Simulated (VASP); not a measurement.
# GaN (Fm-3m) in VASP: notebook, part 2 of 2

VASP 6.6.1. The steps go on from the part before.

## Step 3: Single point, PBEsol (strained and moved within a subgroup)

INCAR

```
PREC = Accurate
ENCUT = 520
EDIFF = 1E-6
ISMEAR = 0
SIGMA = 0.05
LREAL = F
LASPH = T
NELM = 100
ALGO = Normal
ISIF = 2
LWAVE = F
LCHARG = T
GGA = PS
LELF = T
LVHAR = T
NBANDS = 16
```

KPOINTS

```
regular mesh
0
Gamma
  14 14 14
```

POSCAR

```
GaN
1.0
    0.0000000000      2.1601958972      2.0320817972
    2.0320817972      0.0000000000      2.0320817972
    2.0320817972      2.1601958972      0.0000000000
Ga N
1 1
Direct
    0.0000000000      0.0000000000      0.0000000000
    0.5000000000      0.5000000000      0.5000000000
```

Potentials or basis: VASP PAW PBE potentials, release 64 (Ga_d, N).

Command:

```console
cat potpaw_PBE.64/Ga_d/POTCAR potpaw_PBE.64/N/POTCAR > POTCAR
mpirun -np 1 vasp_std > vasp.out
```

OUTCAR:

```text
PREC = Accurate
   ENCUT = 520
   EDIFF = 1E-6
   ISMEAR = 0
   LREAL = F
   LASPH = T
   NELM = 100
   ISIF = 2
   GGA = PS

 ion  position               nearest neighbor table
   1  0.000  0.000  0.000-   2 2.03   2 2.03   2 2.03   2 2.03   2 2.16   2 2.16
   2  0.500  0.500  0.500-   1 2.03   1 2.03   1 2.03   1 2.03   1 2.16   1 2.16

  LATTYP: Found a body centered tetragonal cell.
 ALAT       =     2.8737976375
 C/A-ratio  =     1.5033737025

  Lattice vectors:

 A1 = (   0.0000000000,  -2.1601958972,   2.0320817972)
 A2 = (   0.0000000000,  -2.1601958972,  -2.0320817972)
 A3 = (   2.0320817972,   2.1601958972,   0.0000000000)

Analysis of symmetry for initial positions (statically):
=====================================================================
 Subroutine PRICEL returns:
 Original cell was already a primitive cell.

 Routine SETGRP: Setting up the symmetry group for a
 body centered tetragonal supercell.

 Subroutine GETGRP returns: Found 16 space group operations
 (whereof 16 operations were pure point group operations)
 out of a pool of 16 trial point group operations.

The static configuration has the point symmetry D_4h.

Analysis of symmetry for dynamics (positions and initial velocities):
=====================================================================
 Subroutine PRICEL returns:
 Original cell was already a primitive cell.

 Routine SETGRP: Setting up the symmetry group for a
 body centered tetragonal supercell.

 Subroutine GETGRP returns: Found 16 space group operations
 (whereof 16 operations were pure point group operations)
 out of a pool of 16 trial point group operations.

The dynamic configuration has the point symmetry D_4h.

 Subroutine INISYM returns: Found 16 space group operations
 (whereof 16 operations are pure point group operations),
 and found     1 'primitive' translations

----------------------------------------------------------------------------------------

[... 108 lines left out ...]
   EFERMI_NEDOS =   21; number of points for ismear=-14 and -15
   IALGO  =     38    algorithm
   IMIX   =      4    mixing-type and parameters
     AMIX     =   0.40;   BMIX     =  1.00
     AMIX_MAG =   1.60;   BMIX_MAG =  1.00
  volume/ion in A,a.u.               =       8.92        60.20
  Fermi-wavevector in a.u.,A,eV,Ry     =   1.641965  3.102863 36.681964  2.696048
  Thomas-Fermi vector in A             =   2.732347
   LORBIT       =      0    0 simple, 1 ext, 2 COOP (PROOUT), +10 PAW based schemes
   GGA     = PS    functional components
   LHFCALC =     F    Hartree Fock is set to
   AEXX    =    0.0000 exact exchange contribution
   IVDW    =     0    specifies the selected vdW correction
   LEPSILON=     F    determine dielectric tensor
   LRPA    =     F    only Hartree local field effects (RPA)
 non-spin polarized calculation
 Gauss-broadening in eV      SIGMA  =   0.05
  energy-cutoff  :      520.00
  volume of cell :       17.84
 maximum number of plane-waves:       500
 NGX is ok and might be reduce to    24
   NGX = 11   NGY = 11   NGZ = 11

 number of electron      17.9999996 magnetization

 Free energy of the ion-electron system (eV)
  ---------------------------------------------------
  ext. energy  EPLUGINS =         0.00000000
  ---------------------------------------------------
  free energy    TOTEN  =       -12.18293789 eV

  energy without entropy =      -12.18293789  energy(sigma->0) =      -12.18293789

 E-fermi :   8.8622     XC(G=0): -13.6010

 val. band max:        8.5931176565   @ k =  -0.2143   0.0000   0.2143
 cond. band min:       9.1959133348   @ k =   0.5000   0.5000   0.0000
 fundamental gap:      0.6027956783
 Fermi energy:         8.8622331465

 k-point     1 :       0.0000    0.0000    0.0000
  band No.  band energies     occupation
      1      -9.4364      2.00000
      2      -5.4601      2.00000
      3      -5.4100      2.00000
      4      -5.4100      2.00000
      5      -5.3558      2.00000
      6      -5.2698      2.00000
[... 433 lines left out ...]
      3      -5.4954      2.00000
      4      -5.3970      2.00000
      5      -5.2732      2.00000
      6      -5.2199      2.00000
[... 8 lines left out ...]
     15      28.9052      0.00000
     16      29.9530      0.00000

 [... further k-points ...]
[... 5 lines left out ...]
  --------------------------------------------------------------------------------------
  -------------------------------------------------------------------------------------
  Total        2.3083141      0.5833154      2.3083141      0.0000000     -0.0000000      0.0000000
  in kB      207.3003279     52.3851882    207.3003279      0.0000000     -0.0000000      0.0000000
  external PRESSURE =     155.6619480 kB  Pullay stress =       0.0000000 kB

 VOLUME and BASIS-vectors are now :
 -----------------------------------------------------------------------------
  energy-cutoff  :      520.00
  volume of cell :       17.84
      direct lattice vectors                 reciprocal lattice vectors
     0.000000000  2.160195897  2.032081797    -0.246053087  0.231460490  0.246053087
     2.032081797  0.000000000  2.032081797     0.246053087 -0.231460490  0.246053087
     2.032081797  2.160195897  0.000000000     0.246053087  0.231460490 -0.246053087

 POSITION                                       TOTAL-FORCE (eV/Angst)
 -----------------------------------------------------------------------------------
      0.00000      0.00000      0.00000        -0.000000      0.000000      0.000000
      2.03208      2.16020      2.03208         0.000000     -0.000000      0.000000
 -----------------------------------------------------------------------------------
    total drift:                                0.000000     -0.000000     -0.000000

  FREE ENERGIE OF THE ION-ELECTRON SYSTEM (eV)
  ---------------------------------------------------
  free  energy   TOTEN  =       -12.1829378912 eV

  energy  without entropy=      -12.1829378912  energy(sigma->0) =      -12.18293789
```

OSZICAR:

```text
N       E                     dE             d eps       ncg     rms          rms(c)
DAV:   1     0.682762707976E+02    0.68276E+02   -0.92910E+03  9232   0.214E+03
DAV:   2    -0.100557739178E+02   -0.78332E+02   -0.73221E+02  8944   0.309E+02
DAV:   3    -0.138728464634E+02   -0.38171E+01   -0.38058E+01  9096   0.605E+01
DAV:   4    -0.139040538468E+02   -0.31207E-01   -0.31205E-01  9784   0.565E+00
DAV:   5    -0.139044131759E+02   -0.35933E-03   -0.35933E-03  9448   0.555E-01    0.707E+00
DAV:   6    -0.122279784984E+02    0.16764E+01   -0.37423E+00 11408   0.422E+01    0.241E+00
DAV:   7    -0.122056364716E+02    0.22342E-01   -0.21505E-01  9176   0.459E+00    0.154E+00
DAV:   8    -0.121842666838E+02    0.21370E-01   -0.23971E-02 10256   0.192E+00    0.416E-01
DAV:   9    -0.121830053704E+02    0.12613E-02   -0.49644E-03  9688   0.173E+00    0.879E-02
DAV:  10    -0.121829371748E+02    0.68196E-04   -0.43155E-04  9568   0.259E-01    0.986E-03
DAV:  11    -0.121829371529E+02    0.21859E-07   -0.23510E-05  9584   0.490E-02    0.117E-02
DAV:  12    -0.121829378912E+02   -0.73831E-06   -0.62336E-07  6672   0.149E-02
   1 F= -.12182938E+02 E0= -.12182938E+02  d E =-.314700E-16
```

stdout:

```text
POSCAR found type information on POSCAR GaN
 POSCAR found :  2 types and       2 ions
 scaLAPACK will be used
 -----------------------------------------------------------------------------
|                                                                             |
|                                                                             |
|     You enforced a specific xc type in the INCAR file but a different       |
|     I HOPE YOU KNOW WHAT YOU ARE DOING!                                     |
|                                                                             |
 -----------------------------------------------------------------------------

 LDA part: xc-table for (Slater+PW92), standard interpolation
 POSCAR, INCAR and KPOINTS ok, starting setup
 FFT: planning ... GRIDC
 FFT: planning ... GRID_SOFT
 FFT: planning ... GRID
 WAVECAR not read
 entering main loop
```

Wall time 39 s (1 thread of Intel Xeon Platinum 8259CL at 2.50GHz (Skylake/Cascade Lake), shared host); peak memory 0.19 GiB.

What came out:

| Property | Result |
| --- | --- |
| Free energy | -12.1829 eV |
| Pressure | 15.6 GPa |
| Band gap on the k mesh | 0.60 eV, indirect (least direct gap 3.19 eV) |

Caveat: so large a pressure means that the cell lies far from this level's equilibrium, or that cutoff or potentials fall short; the potentials were made for another functional, which shifts forces and pressure. A k mesh can miss the band edges.
